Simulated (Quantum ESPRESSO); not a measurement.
NbIn2Se2, 5 atoms in the cell. The cell holds a slab with vacuum, 5 atoms: a = 3.460 Å, b = 3.460 Å, c = 24.308 Å, α = 90.00°, β = 90.00°, γ = 120.00°. 

| Item | Value |
| --- | --- |
| Program | Quantum ESPRESSO 7.5 |
| Task | work function |
| Functional | PBE |
| Potentials or basis | SG15 PBE 1.2 |
| Cutoff | 952 eV |
| Density cutoff | 3810 eV |
| k mesh | 9 × 9 × 1 |
| Occupations | fermi-dirac, width 0.05 eV |
| Spin | no spin polarisation |
| Boundary across the vacuum | none |
| Mixing mode | local-TF |
| Mixing beta | 0.3 |
| Most SCF iterations | 150 |
| SCF threshold | 5e-09 Ry |

Potentials or basis: SG15 PBE 1.2.

Launch:

```sh
$ OMP_NUM_THREADS=1 mpirun -n 2 pw.x -nk 2 -in pw.in > pw.out
$ OMP_NUM_THREADS=1 mpirun -n 1 pp.x -in pp_density.in > pp_density.out
$ OMP_NUM_THREADS=1 mpirun -n 1 pp.x -in pp_potential.in > pp_potential.out
$ OMP_NUM_THREADS=1 mpirun -n 1 pp.x -in pp_elf.in > pp_elf.out
```

Hardware: 2 MPI ranks on Arm Neoverse V2 (shared host).

Q: How long does it take, and how much memory?

A: Run time: 110 s on 2 MPI ranks on Arm Neoverse V2, on a shared host, peak memory 0.58 GiB a rank. Counts: scf iterations 16, k pools 2, bands 35, k points 12, g dense 134567.
